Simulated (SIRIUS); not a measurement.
SiRu under changes of volume

One of the cells (12.647 Å³/atom); the others are scaled copies at fixed shape and fractional positions:

```
CELL_PARAMETERS angstrom
2.93544 0.00000 0.00000
0.00000 2.93544 0.00000
0.00000 0.00000 2.93544
ATOMIC_POSITIONS crystal
Ru 0.00000 0.00000 0.00000
Si 0.50000 0.50000 0.50000
```

The cell comes from a database or a generator and needn't be the stable form of this composition.

| Item | Value |
| --- | --- |
| Program | SIRIUS 7.12.0 |
| Functional | PBEsol |
| Potentials or basis | PseudoDojo 0.4.1 PBEsol standard (scalar relativistic) |
| Cutoff | 1152 eV |
| Density cutoff | 4606 eV |
| k mesh | 9 × 9 × 9 |
| Occupations | fermi-dirac, width 0.05 eV |
| Spin | no spin polarisation |

```tsv
volume (Å³/atom)	energy over the lowest point (meV/atom)	pressure (GPa)
11.655	34.36	18.0
11.903	11.97	10.9
12.151	0.00	4.5
12.647	3.50	-6.5
12.895	?	?
13.143	37.56	-15.2
```

Question: What does the run at 12.895 Å³/atom give?

Answer: Energy over the lowest point 17.12 meV/atom; pressure -11.1 GPa.

Worked out: A Birch-Murnaghan fit of order 3 (a polynomial in V^(-2/3)) to the other rows has its minimum at 12.34 Å³/atom with B0 = V·E''(V) = 279 GPa and B' = 4.3. It gives 17.10 meV/atom at 12.895 Å³/atom, against the run's 17.12, and -dE/dV = -11.1 GPa, against -11.1.

Energies are extrapolated to zero smearing.

Cost: 6 timed runs behind this (PBEsol single point; inputs of 2 atoms) took 29 to 36 s of wall time each (median 31 s), on one thread of Intel Xeon Platinum 8259CL (Skylake/Cascade Lake). The hosts were shared, so the times are rough.
